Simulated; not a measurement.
Crystal: NiO2.

```
Ni O
1.0
     4.87540    0.00000    0.00000
     0.00000    2.81410    0.00000
    -1.60732    0.00000    4.52531
Ni O
2 4
Cartesian
  0.0000 0.0000 0.0000
  2.4377 1.4070 0.0000
  3.2268 0.0000 1.0453
  0.7891 1.4070 1.0453
  0.0413 0.0000 3.4800
  2.4790 1.4070 3.4800
```

The cell isn't the ideal one: another cell of the same crystal, with 6 atoms.

Base run:

```yaml
Program: an electronic-structure code
Functional: r2SCAN
Potentials_or_basis: built-in PAW
Cutoff: 500 eV
Density_cutoff: 2000 eV
k_mesh: 4 × 7 × 4
Occupations: gaussian, width 0.05 eV
Spin: collinear spin, antiferromagnetic start
Starting_moments: "[1.0, -1.0, 0.0, 0.0, 0.0, 0.0] μB"
Hubbard_terms: Ni d U = 7 eV
```

Its results: band gap on the k mesh none (metal or under the smearing width); pressure -1.3 GPa; net moment 0.00 μB per cell; site moments Ni +1.20, -1.20; O +0.21, -0.21 μB; largest force 0.969 eV/Å.

**Question.** The run is repeated on the same cell with these changes: hubbard terms from Ni d U = 7 eV to Ni d U = 5 eV. What comes out?

**Answer.** Band gap on the k mesh 0.14 eV; pressure -10.1 GPa; net moment 0.00 μB per cell; site moments Ni +0.86, -0.86; O +0.14, -0.14 μB; largest force 1.599 eV/Å.

Caveats: the magnetic or orbital state may not be the lowest; the PAW data sets come from PBE, with cores solved anew for the run's functional, which leaves a small shift of forces and pressure; odd divisions of the mesh miss points on the zone boundary, where band edges often lie, so the gap on the mesh can be too wide (some runs); forces of over 1 eV/Å show positions far from the minimum, so gaps and moduli don't describe the material at rest (some runs).

A k mesh can miss the band edges.

Not every run made on this cell is shown here.

Run times: of two timed runs behind this (r2SCAN+U single point; inputs of 6 atoms), the shorter needed 31 s of wall time and the longer 2 min, on 2 threads of Arm Neoverse V2. Launch command: `dft run input.yaml --threads 2 --pin off --max-ram 5632MiB --backend cpu --events-out ev --progress --plain --runs-dir out`. The hosts were shared, so the times are rough. The program was a development build.
